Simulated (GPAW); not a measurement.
The system is PtSe2 (Sudovikovite).

```
Pt Se
1.0
     3.72400    0.00000    0.00000
    -1.86200    3.22508    0.00000
     0.00000    0.00000    5.06200
Pt Se
1 2
Direct
  0.00000 0.00000 0.00000
  0.66667 0.33333 0.75000
  0.33333 0.66667 0.25000
```

- Program: GPAW 26.7.0
- Task: relaxation of cell and atoms
- Functional: RPBE
- Dispersion: D3(BJ)
- Potentials or basis: the program's PAW data sets (release 1.2.1) made for this functional
- Cutoff: 600 eV
- Basis: pw
- k mesh: 6 × 6 × 4
- Occupations: fermi-dirac, width 0.05 eV
- Spin: no spin polarisation

At the start: pressure -9.9 GPa; volume 20.27 Å³/atom.

Question: Where does the relaxation end?

Answer: Over 11 steps the energy falls by 225.1 meV/atom and the volume is 16.35 Å³/atom (-19.3 %); space group P-3m1 (No. 164, to 0.05 Å).

Step by step:
| step | energy change (eV) | largest force (eV/Å) | pressure (GPa) | volume (Å³) |
| --- | --- | --- | --- | --- |
| 1 | 0.0000 | 0.3310 | -9.86 | 60.80 |
| 2 | -0.0644 | 0.5336 | -8.17 | 59.72 |
| 3 | -0.2890 | 1.7136 | 4.84 | 53.04 |
| 4 | -0.3618 | 1.4855 | 4.67 | 52.27 |
| 5 | -0.5687 | 0.0265 | 1.73 | 49.23 |
| 6 | -0.5793 | 0.1770 | -0.56 | 49.72 |
| 7 | -0.5915 | 0.3273 | -1.54 | 49.81 |
| 8 | -0.6289 | 0.4492 | -4.04 | 50.33 |
| 9 | -0.6549 | 0.5050 | -2.94 | 49.65 |
| 10 | -0.6721 | 0.1876 | -1.70 | 49.44 |
| 11 | -0.6753 | 0.0219 | 0.04 | 49.04 |

Final structure:
```xyz
3
Lattice="3.6549 0.0000 0.0000 -1.8275 3.1653 0.0000 0.0000 0.0000 4.2390" Properties=species:S:1:pos:R:3 pbc="T T T"
Pt    0.0000    0.0000    0.0000
Se    1.8275    1.0551    2.9833
Se    0.0000    2.1102    1.2557
```

Caveat: the real-space grid changes only in steps as the cell moves; the volume moved by over 15 % at a fixed basis, so the end points are rough; the volume moved by -19 % from the deposited cell, more than functionals usually miss; pairwise dispersion overbinds metals, which lowers pressure and volume.

Timing: the RPBE+D3(BJ) cell relaxation behind this (3 atoms in its input) took 2.7 min on one thread of AMD EPYC 7B13 (Zen 3). The host was shared with other jobs, which can slow a run.
